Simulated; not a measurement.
# Two states of MnCO₃

```xyz
10
Lattice="2.3968 1.3838 5.2364 -2.3968 1.3838 5.2364 0.0000 -2.7676 5.2364" Properties=species:S:1:pos:R:3 pbc="T T T"
Mn    0.0000    0.0000    0.0000
Mn    0.0000    0.0000    7.8547
C     0.0000    0.0000    3.9273
C     0.0000    0.0000   11.7820
O    -1.1049    1.3838    9.1638
O    -0.6459   -1.6488    9.1638
O     1.7508    0.2650    9.1638
O     1.1049   -1.3838    6.5456
O     0.6459    1.6488    6.5456
O    -1.7508   -0.2650    6.5456
```

Level: PBE, with U_eff = 1.26 eV on Mn d (all-electron-ortho-atomic projectors); 420 eV; 5×5×5 Γ-centred mesh; gaussian occupations (width 0.0257 eV); the program, fixed geometry.

State A: Mn1 up, Mn2 up (collinear spin). State B: Mn1 up, Mn2 down (collinear spin).

Problem. Compare the two self-consistent states.

Solution. State B is lower by 5.1 meV an atom at zero smearing.

| state | free energy (meV/atom) | largest moment in a small sphere (μB) | net moment (μB/cell) | gap on mesh (eV) | pressure (GPa) | largest force (eV/Å) |
| --- | --- | --- | --- | --- | --- | --- |
| A | 5.1 | 4.25 | 10.00 | 2.66 | 2.8 | 0.12 |
| B | 0.0 | 4.23 | 0.00 | 3.22 | 2.4 | 0.15 |

Origin: a database entry at a rescaled volume. Caveats: an odd or shifted mesh can miss the band edges, so this level's true gap may be smaller.

Run times: of two timed runs behind this (inputs of 10 atoms), the shorter took 55 s of wall time and the longer 68 s, on 2 threads (processor not recorded). The program was a development build.
